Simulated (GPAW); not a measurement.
Runs of GPAW 26.7.0 on BaS. The structure is cubic, space group Fm-3m (No. 225). Conventional cell: a = 6.388 Å, b = 6.388 Å, c = 6.388 Å, α = 90.00°, β = 90.00°, γ = 90.00°. Around Ba (site symmetry m-3m) lie 6 S at 3.19 Å. S (site symmetry m-3m) is surrounded by 6 Ba at 3.19 Å. 

```csv
task,level,potentials or basis,cell,smearing,band path,band points,optimizer,fmax,max steps,gap on the mesh (eV),pressure (GPa)
band structure,PBE,"GPAW PAW data sets (gpaw-data 1.2.1), pw",as given,fermi-dirac 0.05 eV,"GXWKGLUWLK,UX",100,-,-,-,2.19,1.2
band structure,revPBE,"the program's PAW data sets (release 1.2.1) made for this functional, pw",as given,fermi-dirac 0.05 eV,"GXWKGLUWLK,UX",80,-,-,-,2.30,2.4
relaxation of cell and atoms,revPBE,"the program's PAW data sets (release 1.2.1) made for this functional, pw",relaxed to 20 GPa,fermi-dirac 0.05 eV,-,-,LBFGS,0.01 eV/Å,40,1.72,20.0
single point,PBE,"GPAW PAW data sets (gpaw-data 1.2.1), pw",as given,gaussian 0.012 eV,-,-,-,-,-,2.19,1.2
band structure,PBEsol,"PAW data sets generated in the run's folder for this functional, pw",as given,fermi-dirac 0.05 eV,"GXWKGLUWLK,UX",80,-,-,-,(b),(a)
```

Alike in all rows: no spin polarisation; k mesh 7 × 7 × 7; cutoff (eV) 600.

Estimate the missing entries.

(a) -0.8; (b) 2.07.

Caveats: spin-orbit coupling is left out, which moves the levels of the heavy elements; an odd mesh through Γ misses points on the zone boundary, where band edges often lie (some runs); the real-space grid changes only in steps as the cell moves (some runs).

A k mesh can miss the band edges, and the runs leave out spin-orbit coupling on Ba.

Wall-clock times with 2 atoms in the input: PBE single point, 15 s; revPBE cell relaxation, 59 s; revPBE band structure, 70 s; PBEsol band structure, 71 s; PBE band structure, 82 s. They ran on one thread of Arm Neoverse V1. This isn't a like-for-like benchmark. The hosts were shared with other jobs.
